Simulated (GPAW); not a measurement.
Wanted: an ASE script for a GPAW 26.7.0 run.

* Task: relaxation of cell and atoms
* Functional: PBEsol
* Potentials or basis: PAW data sets generated in the run's folder for this functional
* Cutoff: 600 eV
* Basis: pw
* k mesh: 6 × 6 × 3
* Occupations: fermi-dirac, width 0.05 eV
* Spin: no spin polarisation
* Maxiter: 150
* Optimizer: BFGS
* Fmax: 0.02 eV/Å
* Max steps: 60
* Convergence: density=1e-05 forces=0.0001

The structure of Ge lies in Ge.xyz:

```xyz
4
Lattice="3.9975858431 0.0000000000 0.0000000000 -1.9987929216 3.4620108940 0.0000000000 0.0000000000 0.0000000000 6.5993779500" Properties=species:S:1:pos:R:3 pbc="T T T"
Ge    -0.0000000002      2.3080072628      6.1842688277
Ge     1.9987929217      1.1540036312      2.8845798527
Ge    -0.0000000002      2.3080072628      3.7147980973
Ge     1.9987929217      1.1540036312      0.4151091223
```

This isn't the form of Ge at room conditions, which is diamond.

These files were run (other wordings do the same):

run.py

```python
from ase.filters import FrechetCellFilter
from ase.io import read, write
from ase.optimize import BFGS
from gpaw import GPAW, PW, setup_paths

setup_paths.insert(0, '.')

atoms = read('Ge.xyz')

calc = GPAW(mode=PW(600),
            xc='PBEsol',
            kpts={'size': (6, 6, 3), 'gamma': True},
            occupations={'name': 'fermi-dirac', 'width': 0.05},
            nbands=18,
            convergence={'density': 1e-05, 'forces': 0.0001},
            maxiter=150,
            txt='gpaw.txt')
atoms.calc = calc
opt = BFGS(FrechetCellFilter(atoms), trajectory='relax.traj', logfile='-')
done = opt.run(fmax=0.02, steps=60)
calc.write('gs.gpw')
write('result.traj', atoms)
print('Converged:', done)
print('Cell:', atoms.cell.cellpar().round(4))
print('Volume:', round(atoms.get_volume(), 4))
print(atoms.get_scaled_positions().round(5))
```

Potentials or basis: PAW data sets generated in the run's folder for this functional, pw.

Run with:

```sh
$ gpaw-setup -f PBEsol Ge
$ OMP_NUM_THREADS=1 python run.py
```

Results of the run:

The relaxed volume is 22.98 Å³/atom, the relaxed cell is a = 4.010 Å, b = 4.010 Å, c = 6.601 Å, α = 90.00°, β = 90.00°, γ = 120.00° and the space group after relaxing (to 0.05 Å) is P6_3/mmc (No. 194). The energy gained by relaxing is 0.3 meV/atom, the ionic steps are 5 and the pressure after relaxing is 0.0 GPa. The largest force after relaxing is 0.007 eV/Å and the band gap on the k mesh is 0.16 eV, direct.

Caveat: the real-space grid changes only in steps as the cell moves; an odd mesh through Γ misses points on the zone boundary, where band edges often lie.

Wall time 53 s on 1 thread of Arm Neoverse V2 (shared host), peak memory 0.2 GiB.
